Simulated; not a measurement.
**SnS: a single point and what it writes**

The system is SnS, a borrowed structure type, volume estimated. Wanted, at the geometry given: whether it is a metal or has a gap, how the charge is shared and how far the cell is from equilibrium.

All numbers below are computed with an electronic-structure code (DFT, PBE, spin-orbit coupling, plane waves, PAW).

**What was measured.**

“Linear dichroism of the optical properties of SnS and SnSe van der Waals crystals”, 2024, arxiv:2409.17412 reports, for a bulk crystal of SnS at 300 K: band gap 1.09 eV (indirect).

The runs below are set against these values where they give the same quantity.

**1. The structure**

The structure is orthorhombic, space group Pnma (No. 62). The conventional cell has a = 11.200 Å, b = 3.965 Å, c = 4.547 Å, α = 90.00°, β = 90.00°, γ = 90.00°. Sn (site symmetry m) has 3 S at 2.63 to 2.68 Å as nearest neighbours. S (site symmetry m) has 3 Sn at 2.63 to 2.68 Å as nearest neighbours.

In its conventional cell, by symmetry (the run takes the cell typed in the input):

```cif
data_structure
_symmetry_space_group_name_H-M 'Pnma'
_symmetry_Int_Tables_number 62
_cell_length_a 11.2003
_cell_length_b 3.9653
_cell_length_c 4.5466
_cell_angle_alpha 90.000
_cell_angle_beta 90.000
_cell_angle_gamma 90.000
_cell_volume 201.92
loop_
_atom_site_label
_atom_site_type_symbol
_atom_site_symmetry_multiplicity
_atom_site_Wyckoff_symbol
_atom_site_fract_x
_atom_site_fract_y
_atom_site_fract_z
_atom_site_occupancy
Sn1 Sn 4 c 0.12100 0.75000 0.89400 1
S1 S 4 c 0.85200 0.75000 0.49700 1
```

It is a restart: the density comes from an earlier run on this cell. That solution has no atom with a moment over 0.3 μB.

**2. The run**

Contents of input.yaml:

```yaml
crystal:
  lattice:
    - [4.546566, 0.0, 0.0]
    - [0.0, 3.96527, 0.0]
    - [0.0, 0.0, 11.200331]
  atoms:
    - { symbol: Sn, position: [0.106, 0.25, 0.879] }
    - { symbol: Sn, position: [0.394, 0.25, 0.379] }
    - { symbol: Sn, position: [0.606, 0.75, 0.621] }
    - { symbol: Sn, position: [0.894, 0.75, 0.121] }
    - { symbol: S, position: [0.503, 0.25, 0.148] }
    - { symbol: S, position: [0.997, 0.25, 0.648] }
    - { symbol: S, position: [0.003, 0.75, 0.352] }
    - { symbol: S, position: [0.497, 0.75, 0.852] }
  symmetry: { tolerance: 0.0003 }
kpoints:
  mp_grid: { grid: [5, 6, 2], shift: [0, 0, 0] }
  band_path:
    path:
      - [0.0, 0.0, 0.0]
      - [0.0, 0.0, -0.5]
      - [0.0, -0.5, -0.5]
      - [0.0, -0.5, 0.0]
      - [0.0, 0.0, 0.0]
      - [-0.5, 0.0, 0.0]
      - [-0.5, 0.0, -0.5]
      - [-0.5, -0.5, -0.5]
      - [-0.5, -0.5, 0.0]
    npoints: 6
magnetization:
  noncollinear: true
  spin_orbit: true
scf:
  occupations: { method: fermi_dirac }
  lower_state_search: "off"
  max_iter: 200
hamiltonian:
  pseudopotentials: { kind: paw_fr }
  xc: pbe
basis:
  ecutwfc: 420
  fft_grid_basis: typed
output:
  forces: true
  stress: true
  eigenvalues: true
  bader: true
  populations: true
  elf: true
  write_potential: true
  volumetric_format: npy
  dos:
    e_range: [-12, 8]
    de: 0.05
    projected: { site_lists: { S: [S], Sn: [Sn] } }
    method: { smearing: { sigma: 0.1, scheme: gaussian } }
checkpoint:
  read: saved_state
```

What it wrote (excerpt; [...] marks lines left out):

```text
Warning: checkpoint.read: basis.xc_grid differs: saved 1, current 2 (points along each axis for each point of the dense box; where the key is left out runs that use forces, runs that use the stress, dielectric runs by a finite field, finite-displacement phonons, runs of [...]
Warning: RAYON_NUM_THREADS=4 ignored (pool sized by the plan → 4); use --threads N
[...]
Pseudopotentials: kind: paw_fr
Pseudopotential: Sn, paw_fr, valence charge 14, recommended cutoff 420 eV (normal), Sn.paw#standard-fr
Pseudopotential: S, paw_fr, valence charge 6, recommended cutoff 420 eV (normal), S.paw#standard-fr
Functional definition: PBE
[...]
non-collinear run that drives no moment, with spin-orbit: no starting moment large enough to seed its density (crystal.atoms[].spin), no starting occupations that ask for one, no magnetisation constraint and no magnetic field, so the semilocal B_xc is pinned to zero
Crystal: 8 atoms, lattice volume = 201.924 Å³
Basis set: ecut = 420 eV, 3939 PW (Γ), exchange–correlation on 64×54×150 points (8 copies of the dense FFT grid, shifted against one another)
Bands: 96, of which v1, the nominal top of the filled ones, is band 80 counted from 1 (79 counted from 0)
Symmetry: 8 space group operations + 8 with time reversal
Magnetic group: BNS 62.442 (UNI 540), of the structure as read, at distance tolerance 1.8e-3 Å
k-points: 24 of 60
Projection manifold: j_resolved (fully-relativistic pseudo-atomic orbitals)
[...]
Entropy (-TS):   -0.002557 eV (-0.320 meV/atom)
Fermi energy:    8.034612 eV
[...]
--- Forces (eV/Å), atoms counted from 1 ---
  atom   1  Sn     0.11186913     0.00000000    -0.00375957
  atom   2  Sn    -0.11186913     0.00000000    -0.00375957
  atom   3  Sn     0.11186913     0.00000000     0.00375957
  atom   4  Sn    -0.11186913     0.00000000     0.00375957
  atom   5  S      0.00741954     0.00000000     0.01384618
  atom   6  S     -0.00741954     0.00000000     0.01384618
  atom   7  S      0.00741954     0.00000000    -0.01384618
  atom   8  S     -0.00741954     0.00000000    -0.01384618
[...]
--- Stress (GPa, compression-positive) ---
       -0.411961      -0.000000      -0.000000
       -0.000000       0.878808      -0.000000
       -0.000000      -0.000000       1.243247
  P = ⅓ Tr σ = 0.5700 GPa (5.700 kbar)
--- Band table (eV; the first three rows and the last of 24) ---
[...]
--- Löwdin populations: 8 sites ---
  site symbol       q [e]
     0     Sn     13.5576
     1     Sn     13.5576
     2     Sn     13.5576
     3     Sn     13.5576
     4      S      6.3716
     5      S      6.3716
     6      S      6.3716
     7      S      6.3716
  spilling = 0.003538 (of n_electrons = 80.000000)
--- Bader charges: 8 sites ---
  site symbol  charge [e]  shift [e]  m_x [muB]  m_y [muB]  m_z [muB]
     0     Sn      0.9476     0.0009     0.0000     0.0000     0.0000
     1     Sn      0.9476     0.0009     0.0000     0.0000     0.0000
     2     Sn      0.9476     0.0009     0.0000     0.0000     0.0000
     3     Sn      0.9476     0.0009     0.0000     0.0000     0.0000
     4      S     -0.9476     0.0009     0.0000     0.0000     0.0000
     5      S     -0.9476     0.0009     0.0000     0.0000     0.0000
     6      S     -0.9476     0.0009     0.0000     0.0000     0.0000
     7      S     -0.9476     0.0009     0.0000     0.0000     0.0000
  estimated error of the sums over rays = 3.6e-4 e
```

Wall time 52 s (4 threads of an x86-64 CPU, shared host); peak memory 2.1 GiB.

**3. Forces on the atoms, stress on the cell**

The largest forces, with each atom's nearest neighbour:

```
atom  force (eV/Å)  nearest  distance (Å)   direction
 Sn2         0.112       S5          2.63      across
 Sn3         0.112       S8          2.63      across
 Sn4         0.112       S7          2.63      across
 Sn1         0.112       S6          2.63      across
  S5         0.016      Sn2          2.63  towards it
  S6         0.016      Sn1          2.63  towards it
  S7         0.016      Sn4          2.63  towards it
  S8         0.016      Sn3          2.63  towards it
```

Principal stresses (compression positive): -0.41, 0.88, 1.24 GPa; their mean, the pressure, is 0.57 GPa.

**4. Bands along the path**

Levels near the valence-band top on the path at the path's corners (eV):

```
point  band 78  band 79  band 80  band 81  band 82  band 83
    Γ    -0.95    -0.29    -0.29     1.23     1.23     2.82
    X    -0.59    -0.59    -0.59     2.61     2.61     2.61
    S    -1.21    -1.21    -1.21     1.55     1.55     1.55
    Y    -1.05    -1.05    -1.05     1.26     1.26     1.26
    Γ    -0.95    -0.29    -0.29     1.23     1.23     2.82
    Z     0.00     0.00     0.00     1.63     1.63     1.63
    U    -0.01    -0.01    -0.01     1.69     1.69     1.69
    R    -1.41    -1.41    -1.41     2.65     2.65     2.65
    T    -1.41    -1.41    -1.41     2.78     2.78     2.78
```

The same bands between the corners:

```
distance (1/Å)  band 80  band 81
          0.00    -0.29     1.23
          0.09    -0.33     1.53
          0.19    -0.44     2.12
          0.28    -0.59     2.61
          0.54    -0.47     2.24
          0.81    -0.55     1.20
          1.07    -1.21     1.55
          1.17    -1.17     1.45
          1.26    -1.09     1.32
          1.35    -1.05     1.26
          1.62    -0.31     0.74
          1.88    -0.39     1.42
          2.15    -0.29     1.23
          2.38    -0.34     1.38
          2.61    -0.06     1.35
          2.84     0.00     1.63
          2.93     0.00     1.64
          3.02    -0.01     1.66
          3.12    -0.01     1.69
          3.38    -0.80     2.47
          3.65    -1.32     2.53
          3.91    -1.41     2.65
          4.00    -1.35     2.69
          4.10    -1.38     2.75
          4.19    -1.41     2.78
```

**5. States by energy**

States per cell by energy window, from dos.tsv and pdos.tsv (Gaussian smearing of 0.1 eV; eV from the Fermi level):

```
from    to  total   S p  Sn s  Sn p
-4.5  -4.0   2.50  1.53  0.09  0.82
-4.0  -3.5   2.77  1.85  0.08  0.77
-3.5  -3.0   3.65  2.57  0.11  0.87
-3.0  -2.5   2.77  2.11  0.09  0.50
-2.5  -2.0   3.80  2.89  0.22  0.61
-2.0  -1.5   2.33  1.41  0.34  0.51
-1.5  -1.0   2.53  1.46  0.51  0.49
-1.0  -0.5   1.74  0.98  0.49  0.22
-0.5   0.0   0.14  0.07  0.05  0.01
 0.0   0.5   0.06  0.01  0.00  0.04
 0.5   1.0   0.51  0.08  0.04  0.31
 1.0   1.5   1.49  0.26  0.13  0.91
 1.5   2.0   2.94  0.57  0.16  1.85
```

The bands computed are complete only to about 2.2 eV above the Fermi level.

**6. How the electrons are shared**

By element, from the tables in the log (a charge is positive for electrons lost): Löwdin charges also hold the electrons that the projection spills.

```
element  atoms  Bader charge (e)  Bader volume (Å³)  Löwdin charge (e)
     Sn      4             +0.95               23.6              +0.44
      S      4             -0.95               26.9              -0.37
```

The Löwdin projection spills 0.4 % of the electrons and depends on the orbitals chosen; where it disagrees with Bader's partition, neither is an observable.

**7. Real-space fields**

Maps in the plane spanned by a and c at height 0.750 along b (axes of the input's cell), one cell: a runs left to right (14 points from zero), c bottom to top (26 points), 90° apart. Inside the augmentation spheres the fields are the smooth ones.

Valence density. Ten steps from '0' (0.02 e/Å³) to '9' (14.30 e/Å³), finer at the low end (step k begins (100^(k/10) - 1)/99 of the way up):
```
00000111110000
00011334331000
00013444442100
00013430443100
00012444442100
00001233321000
00000122221100
00000123443210
00000246886310
00001247997421
00000235775310
00000123332100
00000011111000
11100000000011
43311000000133
44431000001244
03431000001344
44421000001244
33210000000123
22100000001122
32100000012344
64200000013688
74210000124799
53200000013577
32100000001233
11000000000111
```

ELF less spin currents. Ten even steps from '0' (0.00) to '9' (0.90):
```
11002578752111
00126899997300
00258864899610
00268810399720
00258987898510
00026899985200
00001355432100
00001223233211
00002341001321
00014440000321
00014542012321
00002655444310
11000246553101
87520011111257
99862100003799
46885200016998
01886200027993
78985200015898
99862000002589
55310000001234
32210000112332
14320000123100
04441000123000
24541000123210
55620000013444
64200011101355
```

Atoms within 0.2 Å of the plane, in fractions of a and c: Sn at (0.61, 0.62), Sn at (0.89, 0.12), S at (0.00, 0.35), S at (0.50, 0.85).

Scans along the contacts give these minima of the density:

```
contact  length (Å)  minimum at (fraction)  density (e/Å³)  ELF less spin currents
 Sn1–S6       2.634                   0.47           0.381                    0.40
```

**8. Summary of results**

```
           quantity                value
      largest force     0.112 eV/Å on Sn
           pressure              0.6 GPa
gap (mesh and path)    0.74 eV, indirect
   least direct gap              1.05 eV
      Bader charges  Sn +0.95, S -0.95 e
            moments                 none
```

What this shows: It is gapped: 0.74 eV, with the least direct gap at 1.05 eV. Gaps from semilocal functionals tend to lie below the measured ones. By Bader's partition Sn gives up most (+0.95 e) and S takes most (-0.95 e). With forces up to 0.11 eV/Å (on Sn), a relaxation would move the atoms. The pressure of 0.6 GPa says the cell is too small, and unequal principal stresses would change its shape.

Measured gap of SnS: 1.09 eV (indirect; 300 K; “Linear dichroism of the optical properties of SnS and SnSe van der Waals crystals”, 2024, arxiv:2409.17412). This calculation gives 0.74 eV (-31.8 %). 2 values of this kind are on record (1.09 to 1.16 eV); this one was drawn at random. The calculation is for zero temperature, with spin-orbit coupling, at a pressure of 0.6 GPa, and reads a Kohn-Sham gap on the points sampled.
